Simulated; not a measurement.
# YSi under changes of volume

One of the cells (21.708 Å³/atom); the others are scaled copies at fixed shape and fractional positions:

```xyz
4
Lattice="2.1433 -5.2838 0.0000 2.1433 5.2838 0.0000 0.0000 0.0000 3.8337" Properties=species:S:1:pos:R:3 pbc="T T T"
Y     2.1433   -3.7977    0.9584
Y     2.1433    3.7977    2.8752
Si    2.1433   -0.7981    0.9584
Si    2.1433    0.7981    2.8752
```

The cell is a database's computed one.

| Item | Value |
| --- | --- |
| Program | unnamed code |
| Functional | PBE |
| Potentials or basis | JTH PAW |
| Cutoff | 900 eV (not typed: the program's choice for these potentials) |
| k mesh | 7 × 7 × 7 |
| Occupations | fermi-dirac, width 0.05 eV |
| Spin | no spin polarisation |

```csv
volume (Å³/atom),energy over the lowest point (meV/atom),pressure (GPa),largest force (eV/Å)
20.405,23.97,6.3,0.088
20.839,10.18,3.9,0.072
21.273,?,?,?
21.708,0.00,0.0,0.048
22.142,2.49,-1.8,0.057
22.576,9.38,-3.3,0.081
23.010,20.25,-4.7,0.104
```

Problem. What does the run at 21.273 Å³/atom give?

Solution. Energy over the lowest point 2.39 meV/atom; pressure 1.8 GPa; largest force 0.059 eV/Å.

Worked out: A Birch-Murnaghan fit of order 3 (a polynomial in V^(-2/3)) to the other rows has its minimum at 21.70 Å³/atom with B0 = V·E''(V) = 90 GPa and B' = 4.1 at fixed shape and positions, which overstates the stiffness. It gives 2.39 meV/atom at 21.273 Å³/atom, against the run's 2.39, and -dE/dV = 1.8 GPa, against 1.8.

Energies are extrapolated to zero smearing.

Cost: 7 timed runs behind this (PBE single point; inputs of 4 atoms) took 17 to 27 s of wall time each (median 18 s), on 2 threads of Intel Xeon at 2.5 GHz (Skylake/Cascade Lake). Launch command: `dft run input.yaml --threads 2 --pin off --max-ram 5120MiB --backend cpu --events-out ev --progress --plain --runs-dir out`. The hosts were shared with other jobs. The program was a development build.
